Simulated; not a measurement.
Field gradients at the nuclei of BaThO$_{3}$

```xyz
5
Lattice="4.4800 0.0000 0.0000 0.0000 4.4800 0.0000 0.0000 0.0000 4.4800" Properties=species:S:1:pos:R:3 pbc="T T T"
Ba    0.0000    0.0000    0.0000
Th    2.2400    2.2400    2.2400
O     2.2400    2.2400    0.0000
O     0.0000    2.2400    2.2400
O     2.2400    0.0000    2.2400
```

Atoms are numbered in the order listed.

The geometry is COD entry 1010407, unchecked; take it as a test cell. It is an old determination, and later ones may differ.

Methods: DFT, PBE, all-electron PAW with datasets made for the crystal, scalar-relativistic; DFT, PBE, PAW with the program's default frozen-core files, scalar-relativistic.

For the crystal-made all-electron datasets (AE datasets): a Γ-centred 5×5×5 k mesh, Fermi–Dirac smearing of 0.02 eV, cutoff 420 eV (chosen by the program for this cell), no spin polarisation. PAW takes a cutoff of 420 eV at this cell. The runs share mesh, smearing and spin set-up.

Spin–orbit coupling is left out, which moves gradients at and beside heavy atoms by some per cent and at worst by a factor of two.

Vzz is the principal value of largest size of the traceless field-gradient tensor, in 10²¹ V/m², and η = (Vxx − Vyy)/Vzz with |Vzz| ≥ |Vyy| ≥ |Vxx|.

```
site  site symmetry  Vzz (η), AE datasets      Vzz (η), PAW
 Ba1           m-3m       0 (under 0.004)   0 (under 0.004)
 Th2           m-3m       0 (under 0.004)   0 (under 0.004)
  O3         4/mm.m      -5.30 (η = 0.00)  -5.30 (η = 0.00)
```

The Cartesian tensor at O3 from AE datasets, in 10²¹ V/m²:

```
 2.65  0.00  0.00
 0.00  2.65  0.00
 0.00  0.00 -5.30
```

(1) Taking Q(O-17) = -0.0256 b, what quadrupole coupling constant follows at O3 from AE datasets?

## Answers

(1) Cq = eQVzz/h = 24.180 MHz × -0.0256 × (-5.30) = 3.28 MHz.

Of two timed runs behind this (inputs of 5 atoms), the shorter needed 18 s of wall time and the longer 19 s, on 2 threads (processor not recorded). The program was a development build.
